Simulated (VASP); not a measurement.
Set up this calculation in VASP 6.6.1, as the native input.

```yaml
Task: relaxation of cell and atoms
Functional: LDA
Potentials_or_basis: VASP PAW LDA potentials, release 64 (C)
Cutoff: 600 eV
k_mesh: 15 × 15 × 1
Occupations: gaussian, width 0.03 eV
Spin: no spin polarisation
Further_INCAR_settings: ALGO = Normal; EDIFF = 1e-06; IBRION = 2; EDIFFG = -0.01; NSW = 90; ISIF = 3
```

The structure of C lies in POSCAR:

```
C
1.0
    2.4672912600      0.0000000000      0.0000000000
   -1.2336456300      2.1367369100      0.0000000000
    0.0000000000      0.0000000000     25.8030730000
C
6
Direct
    0.0000000000      0.0000000000      0.3487956600
    0.6666666700      0.3333333400      0.3487956600
    0.0000000000      0.0000000000      0.5000000000
    0.3333333300      0.6666666600      0.5000000000
    0.0000000000      0.0000000000      0.6512043400
    0.6666666700      0.3333333400      0.6512043400
```

The slab is cut from a database's or a generator's crystal, which needn't be the stable form of the element.

The input as run:

INCAR

```
SYSTEM = C
PREC = Accurate ; ENCUT = 600
EDIFF = 1E-6 ; ISMEAR = 0
SIGMA = 0.03 ; LREAL = .FALSE.
LASPH = .TRUE. ; NELM = 80
ALGO = Normal ; ISIF = 3
LWAVE = .FALSE. ; LCHARG = .FALSE.
IBRION = 2 ; NSW = 90
EDIFFG = -0.01 ; LATTICE_CONSTRAINTS = .TRUE. .TRUE. .FALSE.
KPAR = 8
```

KPOINTS

```
Automatic mesh
0
G
  15 15 1
  0 0 0
```

Potentials or basis: VASP PAW LDA potentials, release 64 (C).

Run with:

```bash
$ cat potpaw_LDA.64/C/POTCAR > POTCAR
$ mpirun -np 8 vasp_std > vasp.out
```

It gave:

The relaxed volume is 22.29 Å³/atom and the relaxed cell is a = 2.446 Å, b = 2.446 Å, c = 25.803 Å, α = 90.00°, β = 90.00°, γ = 120.00°. The space group after relaxing (to 0.05 Å) is P-6m2 (No. 187). The energy gained by relaxing is 12.3 meV/atom and the ionic steps are 36. The band gap on the k mesh is 0.00 eV, direct.

Wall time 2.5 min on 8 MPI ranks on AMD EPYC 9R45 (Zen 5) (shared host), peak memory 0.27 GiB a rank.
